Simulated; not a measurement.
The system is AgPt.

```
Pt Ag
1.0
     1.39767    0.80695    4.74650
    -1.39767    0.80695    4.74650
     0.00000   -1.61389    4.74650
Pt Ag
1 1
Direct
  0.50000 0.50000 0.50000
  0.00000 0.00000 0.00000
```

The cell comes from a database or a generator and needn't be the stable form of this composition.

| Property | Result |
| --- | --- |
| Program | unnamed code |
| Task | relaxation of cell and atoms |
| Functional | HSEsol |
| Potentials or basis | built-in PAW |
| Cutoff | 420 eV (not typed: the program's choice for these potentials) |
| k mesh | 6 × 6 × 6 |
| Occupations | fermi-dirac, width 0.05 eV |
| Spin | no spin polarisation |

At the start: volume 16.06 Å³/atom.

**Question.** Where does the relaxation end?

**Answer.** It ends after 7 steps and the volume is 15.51 Å³/atom (-3.4 %); space group R-3m (No. 166, to 0.05 Å).

The path:
```tsv
step	energy change (eV)	largest force (eV/Å)	volume (Å³)
1	0.0000	0.0000	32.12
2	-0.0237	0.0000	31.15
3	-0.0243	0.0000	31.01
4	-0.0243	0.0000	31.02
5	-0.0236	0.0000	31.02
6	-0.0236	0.0000	31.03
7	-0.0236	0.0000	31.03
```

Final structure:
```yaml
crystal:
  lattice:
    - [1.38833, 0.80155, 4.64723]
    - [-1.38833, 0.80155, 4.64723]
    - [0.00000, -1.60311, 4.64723]
  atoms:
    - { symbol: Pt, position: [0.50000, 0.50000, 0.50000] }
    - { symbol: Ag, position: [0.00000, 0.00000, 0.00000] }
```

Caveat: the k mesh is coarse (spacing up to 0.44 Å⁻¹), so the values aren't converged, least of all with exact exchange; the plane-wave basis is chosen anew once the cell has moved, so the energies of steps on either side of that aren't comparable; the PAW data sets come from PBE, with cores solved anew for the run's functional, which leaves a small shift of forces and pressure.

Run time: the HSEsol cell relaxation behind this (2 atoms in its input) took 2 min on one NVIDIA H100 GPU, with 2 threads of AMD EPYC 7R13 (Zen 3). The host was shared, and the program was a development build.
